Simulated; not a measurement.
MnRh under changes of volume

One of the cells (14.103 Å³/atom); the others are scaled copies at fixed shape and fractional positions:

```
Rh Mn
1.0
     3.04400    0.00000    0.00000
     0.00000    3.04400    0.00000
     0.00000    0.00000    3.04400
Rh Mn
1 1
Direct
  0.50000 0.50000 0.50000
  0.00000 0.00000 0.00000
```

* Program: an electronic-structure code
* Functional: LDA
* Potentials or basis: all-electron LAPW, scalar-relativistic
* Cutoff: 277 eV (chosen from the basis error)
* Basis error allowed: 0.001 eV/atom
* k mesh: 9 × 9 × 9
* Occupations: fermi-dirac, width 0.05 eV
* Spin: collinear spin, ferromagnetic start
* Starting moments: [0.6, 4.0] μB

```tsv
volume (Å³/atom)	energy over the lowest point (meV/atom)	pressure (GPa)	moment (μB per cell)
13.257	0.00	-6.2	3.97
13.539	14.54	-10.0	4.01
13.821	?	?	?
14.103	61.47	-16.5	4.06
14.385	93.02	-19.2	4.08
14.667	129.07	-21.6	4.09
14.949	169.04	-23.7	4.10
```

**Question.** What does the run at 13.821 Å³/atom give?

**Answer.** Energy over the lowest point 35.15 meV/atom; pressure -13.4 GPa; moment 4.05 μB per cell.

Worked out: A Birch-Murnaghan fit of order 3 (a polynomial in V^(-2/3)) to the other rows has no minimum within the range. It gives 35.19 meV/atom at 13.821 Å³/atom, against the run's 35.15, and -dE/dV = -13.4 GPa, against -13.4. A parabola through the other rows of the moment, of slope 0.0954 μB per Å³/atom there, gives 4.04 μB, against the run's 4.05.

Energies are extrapolated to zero smearing.

Timing: 7 timed runs behind this (LDA single point; inputs of 2 atoms) took 11 to 16 s of wall time each (median 13 s), on 2 threads of Intel Xeon Platinum 8375C (Ice Lake). Launch command: `dft run input.yaml --threads 2 --pin off --max-ram 6144MiB --backend cpu --events-out ev --progress --plain --runs-dir out`. The hosts were shared, and the program was a development build.
